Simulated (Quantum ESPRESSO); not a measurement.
Na3P under changes of volume

One of the cells (23.617 Å³/atom); the others are scaled copies at fixed shape and fractional positions:

```
P Na
1.0
     4.98000    0.00000    0.00000
    -2.49000    4.31281    0.00000
     0.00000    0.00000    8.79700
P Na
2 6
Cartesian
  2.4900 1.4376 6.5978
  0.0000 2.8752 2.1993
  2.4900 1.4376 3.6683
  0.0000 2.8752 8.0668
  2.4900 1.4376 0.7302
  0.0000 2.8752 5.1287
  0.0000 0.0000 6.5978
  0.0000 0.0000 2.1993
```

```yaml
Program: Quantum ESPRESSO 7.5
Functional: LDA
Potentials_or_basis: GBRV 1.5 LDA
Cutoff: 612 eV
Density_cutoff: 4898 eV
k_mesh: 6 × 6 × 3
Occupations: fermi-dirac, width 0.05 eV
Spin: no spin polarisation
```

```csv
volume (Å³/atom),energy over the lowest point (meV/atom),pressure (GPa),gap on the mesh (eV)
22.200,0.00,-0.5,0.50
22.673,2.28,-1.1,0.44
23.145,6.10,-1.6,0.39
23.617,11.28,-2.0,0.33
24.090,17.69,-2.4,0.28
24.562,?,?,?
25.035,33.72,-3.1,0.19
```

What does the run at 24.562 Å³/atom give?

Energy over the lowest point 25.22 meV/atom; pressure -2.8 GPa; gap on the mesh 0.24 eV.

Worked out: A Birch-Murnaghan fit of order 3 (a polynomial in V^(-2/3)) to the other rows has its minimum at 21.81 Å³/atom, just outside them, with B0 = V·E''(V) = 29 GPa and B' = 4.1 at fixed shape and positions, which overstates the stiffness. It gives 25.20 meV/atom at 24.562 Å³/atom, against the run's 25.22, and -dE/dV = -2.7 GPa, against -2.8. A straight line through the other rows of the gap, of slope -2.59 eV per unit of ln V (its deformation potential), gives 0.23 eV, against the run's 0.24.

Energies are extrapolated to zero smearing.

Run times: 7 timed runs behind this (LDA single point; inputs of 8 atoms) needed 39 to 51 s of wall time each (median 48 s), on 2 MPI ranks of Intel Xeon Platinum 8488C (Sapphire Rapids). Launch command: `OMP_NUM_THREADS=1 mpirun -n 2 pw.x -nk 2 -in pw.in > pw.out`. The hosts were shared with other jobs.
